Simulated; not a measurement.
## LiInF4: gradients before and after relaxing the atoms

Start: an entry of the Crystallography Open Database (COD), atoms as given.

Space group Pbcn (No. 60); a = 4.7520, b = 11.7210, c = 4.9710 Å.

| site | Wyckoff | site symmetry | x | y | z |
| --- | --- | --- | --- | --- | --- |
| Li | 4c | .2. | 0.0000 | 0.0561 | 0.2500 |
| In | 4c | .2. | 0.0000 | 0.3311 | 0.2500 |
| F9 | 8d | 1 | 0.2620 | 0.4423 | 0.4308 |
| F17 | 8d | 1 | 0.2272 | 0.1928 | 0.4199 |

One atom of each set is listed.

Level of theory: DFT, PBE, plane waves and PAW, scalar-relativistic, 420 eV cutoff, Γ-centred 5×2×4 k-points, Fermi–Dirac smearing 0.02 eV.

The largest force at the start is 0.48 eV/Å. Relaxing the ions at fixed cell moves them by 0.045 Å at most (atom 19, F) and 0.034 Å rms.

```json
{"site": "Li", "moved (Å)": "0.006", "first shell before": "6 F at 1.95–2.11 Å", "first shell after": "6 F at 1.93–2.08 Å", "V_zz before (10²¹ V/m²)": "-0.066", "η before": "0.46"}
{"site": "In", "moved (Å)": "0.021", "first shell before": "6 F at 2.01–2.12 Å", "first shell after": "6 F at 2.03–2.15 Å", "V_zz before (10²¹ V/m²)": "5.98", "η before": "0.69"}
{"site": "F9", "moved (Å)": "0.037", "first shell before": "2 Li at 1.95–1.97 Å, 1 In at 2.01 Å", "first shell after": "2 Li at 1.93–1.94 Å, 1 In at 2.03 Å", "V_zz before (10²¹ V/m²)": "10.24", "η before": "0.21"}
{"site": "F17", "moved (Å)": "0.045", "first shell before": "1 Li at 2.11 Å, 2 In at 2.11–2.12 Å", "first shell after": "1 Li at 2.08 Å, 2 In at 2.13–2.15 Å", "V_zz before (10²¹ V/m²)": "10.59", "η before": "0.48"}
```

**Question.** How do the gradients change?

**Answer.** 

```tsv
site	V_zz after	η after	change of V_zz
Li	-0.063	0.57	0.00
In	5.71	0.58	-0.27
F9	10.52	0.17	+0.28
F17	10.52	0.51	-0.07
```

The largest change of V_zz is on F9, from 10.24 to 10.52. The whole tensor moves most on In, by 0.57 along its most changed direction. In per cent, |V_zz| changes by -5 on In, -1 to +3 on F (all sites that start above 0.5).

Without spin–orbit coupling (the program notes it for In) the gradients can shift by some per cent, and by up to a factor of two, as the program warns. With these PAW files V_zz is typically within 2 to 3 % of all-electron values, but misses above 10 % occur on Li.
Before: At this cell the PBE pressure is 6 GPa, so with PBE the cell would grow if it were relaxed.

Run times: of two timed runs behind this (inputs of 24 atoms), the shorter took 50 s of wall time and the longer 1.9 min, on one thread of Arm Neoverse V2. Launch command: `dft run input.yaml --threads 1 --pin off --max-ram 3072MiB --backend cpu --events-out ev --progress --plain --runs-dir out`. The hosts were shared, and the program was a development build.
